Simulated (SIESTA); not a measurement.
# BiO under changes of volume

One of the cells (21.630 Å³/atom); the others are scaled copies at fixed shape and fractional positions:

```
CELL_PARAMETERS angstrom
1.99990 1.15464 3.12233
-1.99990 1.15464 3.12233
0.00000 -2.30928 3.12233
ATOMIC_POSITIONS crystal
Bi 0.00727 0.00727 0.00727
O 0.26773 0.26773 0.26773
```

The cell comes from a database or a generator and needn't be the stable form of this composition.

```yaml
Program: SIESTA 5.4.2
Functional: LDA
Potentials_or_basis: PseudoDojo 0.4 standard (LDA files)
Basis: DZP (energy shift 0.003 Ry; two zetas on semicore shells)
Grid_cutoff: 800 Ry
Energy_shift: 0.003 Ry
k_mesh: 8 × 8 × 8
Occupations: fermi-dirac, width 0.05 eV
Spin: no spin polarisation
```

```csv
volume (Å³/atom),energy over the lowest point (meV/atom),pressure (GPa),largest force (eV/Å)
20.332,4.60,2.8,0.028
20.765,0.00,0.7,0.037
21.197,0.74,-1.2,0.048
21.630,6.24,-2.8,0.056
22.063,15.96,-4.3,0.064
22.495,29.46,-5.6,0.071
22.928,?,?,?
```

Question: What does the run at 22.928 Å³/atom give?

Answer: Energy over the lowest point 46.35 meV/atom; pressure -6.8 GPa; largest force 0.078 eV/Å.

Worked out: A Birch-Murnaghan fit of order 3 (a polynomial in V^(-2/3)) to the other rows has its minimum at 20.92 Å³/atom with B0 = V·E''(V) = 92 GPa and B' = 4.5 at fixed shape and positions, which overstates the stiffness. It gives 46.35 meV/atom at 22.928 Å³/atom, against the run's 46.35, and -dE/dV = -6.8 GPa, against -6.8.

Energies are extrapolated to zero smearing.

Caveats: the basis of atomic orbitals isn't converged, which shifts pressures, moduli and gaps; an odd number of electrons without spin polarisation forces a metal; a magnetic or distorted state may lie lower.

Run times: 7 timed runs behind this (LDA single point; inputs of 2 atoms) took 33 to 39 s of wall time each (median 36 s), on one thread of Arm Neoverse V1. Launch command of the longest: `siesta < BiO.fdf > BiO.out 2>&1`. The hosts were shared with other jobs.
